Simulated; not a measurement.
A plane-wave DFT run (scalar-relativistic PAW potentials unless the input names others): input and command.

```yaml
crystal:
  lattice:
    - [0.0, 2.965091, 2.965091]
    - [3.248681, 0.0, 2.965091]
    - [3.248681, 2.965091, 0.0]
  atoms:
    - { symbol: Li, position: [0.25, 0.25, 0.25] }
    - { symbol: Li, position: [0.75, 0.75, 0.75] }
    - { symbol: Li, position: [0.5, 0.5, 0.5] }
    - { symbol: Au, position: [0.0, 0.0, 0.0] }
basis:
  ecutwfc: 420
kpoints:
  mp_grid: { grid: [10, 10, 10] }
hamiltonian:
  xc: pbesol
scf:
  occupations: { method: fixed }
  max_iter: 100
output:
  forces: true
  eigenvalues: true
  stress: true
```

```bash
dft run input.yaml --threads 1 --pin off --max-ram 1331MiB --backend cpu --events-out ev --progress --plain --runs-dir out
```

Abridged log:
```
Pseudopotentials: kind: paw
Pseudopotential: Li, paw, valence charge 3, recommended cutoff 420 eV (normal)
Pseudopotential: Au, paw, valence charge 19, recommended cutoff 420 eV (normal)
Functional definition: PBEsol
Crystal: 4 atoms, lattice volume = 57.123 Å³
Basis set: ecut = 420 eV, 1111 PW (Γ), exchange–correlation on 60×60×60 points (8 copies of the dense FFT grid, shifted against one another)
Bands: 18, of which v1, the nominal top of the filled ones, is band 14 counted from 1 (13 counted from 0)
Symmetry: 16 space group operations
Space group: I4/mmm (ITA 139), of the structure as read, at distance tolerance 3.9e-5 Å
k-points: 102 of 1000
Initial density: superposition of atomic densities (neutral atoms: chi_scale 0, normalization atom), corrected by the library's trained network
Initial wavefunctions: pseudopotential atomic-orbital guess
Functional: x = pbesol(κ = 0.804, μ = 0.12345679), c = pbesol(β = 0.046)
SCF iter   1: F=—  HF=-13616.930648 eV  |F-HF|=—  |Δ(HF+E_count)|=         —  Δρ=3.80e-3  dr2=4.42e-3  ethr=1.77e-3  ⟨swp⟩=3.3  Hψ=6424  notcnv=0  defer=198
SCF iter   2: F=—  HF=-13616.928310 eV  |F-HF|=—  |Δ(HF+E_count)|=   2.34e-3  Δρ=1.69e-3  dr2=1.40e-3  ethr=1.58e-5  ⟨swp⟩=2.7  Hψ=3859  notcnv=0  defer=204
SCF iter   3: F=—  HF=-13616.927875 eV  |F-HF|=—  |Δ(HF+E_count)|=   4.35e-4  Δρ=1.21e-3  dr2=8.98e-4  ethr=5.01e-6  ⟨swp⟩=2.5  Hψ=3266  notcnv=0  defer=204
SCF iter   4: F=—  HF=-13616.927623 eV  |F-HF|=—  |Δ(HF+E_count)|=   2.53e-4  Δρ=1.27e-4  dr2=3.92e-6  ethr=3.21e-6  ⟨swp⟩=2.1  Hψ=2738  notcnv=0  defer=201
SCF iter   5: F=—  HF=-13616.927609 eV  |F-HF|=—  |Δ(HF+E_count)|=   1.34e-5  Δρ=1.79e-5  dr2=2.50e-7  ethr=1.40e-8  ⟨swp⟩=2.2  Hψ=3004  notcnv=0
SCF iter   6: F=-13616.927609 eV  HF=-13616.927609 eV  |F-HF|=2.71e-10  |Δ(HF+E_count)|=   4.35e-8  Δρ=2.29e-6  dr2=2.39e-9  ethr=3.57e-10  ⟨swp⟩=5.8  Hψ=7697  notcnv=0
SCF 1 converged in 6 iterations: F = -13616.927609 eV  dr2 = 2.39e-9
SCF converged after 6 iterations
Free energy (F): -13616.927609 eV
Harris-Foulkes:  -13616.927609 eV  (|F-HF|=2.71e-10)
Internal energy: -13616.927609 eV  (E = F + TS)
E sigma→0 (E₀):  -13616.927609 eV
Fermi energy:    11.985881 eV
--- Forces (eV/Å), atoms counted from 1 ---
  atom   1  Li     0.00000000     0.00000000     0.00000000
  atom   2  Li     0.00000000     0.00000000     0.00000000
  atom   3  Li     0.00000000     0.00000000     0.00000000
  atom   4  Au     0.00000000     0.00000000     0.00000000
--- Stress (GPa, compression-positive) ---
        3.437186       0.000000       0.000000
        0.000000       3.755841       0.000000
        0.000000       0.000000       3.755841
  P = ⅓ Tr σ = 3.6496 GPa (36.496 kbar)
```

Q: What is wrong with this input?

A: The fault is fixed occupations on a metal: they fill the same number of bands at every k-point, while the true filling differs from point to point (scf.occupations: {"method": "gaussian", "width": 0.1} → {"method": "fixed"}, the first being the value of the sound run). Setting it back cures it. The log, from which this was withheld above, says: «WARN: a fill by count may have filled part of one level: at k-index 15 the highest filled band, 10.105279 eV, and the lowest empty band, 10.105279 eV, stand 1.066e-14 eV apart, within the solve's uncertainty, 3.162e-4 eV. If they are one level, whatever splits it, however little, can move the result. A smearing (`scf.occupations.method` with a `width`) well over the split that the run's distortions make …» The run converged all the same, with an energy at zero smearing 155 meV/atom above the reference's, pressure 3.65 GPa, largest force 0.000 eV/Å, no gap on the mesh, so convergence alone doesn't show that an input is right. A reference run from the same start on usual settings converged with pressure 2.06 GPa, largest force 0.000 eV/Å, no gap on the mesh.

Time and hardware: of two timed runs behind this (inputs of 4 atoms), the shorter took 8.6 s of wall time and the longer 10 s, on one thread (processor not recorded). Among them: PBEsol single point, 8.6 s. The program was a development build.
